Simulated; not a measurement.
Computed with an electronic-structure code, not measured. Plane-wave DFT: an element X is put into a periodic supercell of the crystal below and the atoms relax. X is one of the candidates, and is told by the neutral defect's formation energy over the elements (uncorrected), its moments where the run had spin, and its relaxed neighbours, eight at most.

```
cell
1.0
     4.8272    0.0000    0.0000
     0.0000    4.8272    0.0000
     0.0000    0.0000    3.2382
Sn O
2 4
Direct
  0.5000 0.5000 0.5000
  0.0000 0.0000 0.0000
  0.1934 0.8066 0.5000
  0.8066 0.1934 0.5000
  0.3066 0.3066 0.0000
  0.6934 0.6934 0.0000
```

| quantity | value |
| --- | --- |
| host atoms in supercell | 24 |
| functional | PBE |
| wave cutoff | 420 eV |
| k mesh | 3, 3, 3 |
| k shift | 0, 0, 0 mesh steps |
| gaussian smearing | 0.02 eV |
| start displacement | 0 angstrom |
| electrons started on | no chosen atoms |
| candidate elements | H, Sc, Mn, Zr, Ba, Pb |
| found formation energy | -5.023 eV |
| found largest move from host sites | 0.018 angstrom |

| supercell vector | supercell times a (host cell vectors) | supercell times b (host cell vectors) | supercell times c (host cell vectors) |
| --- | --- | --- | --- |
| A | -1 | 1 | 0 |
| B | -1 | -1 | 0 |
| C | 1 | 0 | 2 |

```tsv
change element	change kind	change place a (host cell vectors)	change place b (host cell vectors)	change place c (host cell vectors)
X	on Sn	-0.5	0.5	0.5
```

| found neighbour element | found neighbour distance (angstrom) |
| --- | --- |
| O | 2.097 |
| O | 2.097 |
| O | 2.107 |
| O | 2.107 |
| O | 2.107 |
| O | 2.107 |

Which element is X?

Zr.

Caveats: the atoms kept the symmetry of the start, so a distorted state could lie lower; the supercell is small.

Timing: 4 timed runs behind this (inputs of 6 to 24 atoms) took 1.8 to 9.7 s of wall time each, on 8 threads of Arm Neoverse V2. For example: PBE single point (24 atoms), 2.5 s; PBE cell relaxation (6 atoms), 6.4 s; PBE relaxation (24 atoms), 9.7 s. Launch command: `dft run input.yaml --threads 8 --pin off --max-ram 16384MiB --backend cpu --events-out ev --progress --plain --runs-dir out`. The times give a sense of scale, and aren't a controlled comparison. The machines were shared, so the times are rough. The program was a development build.
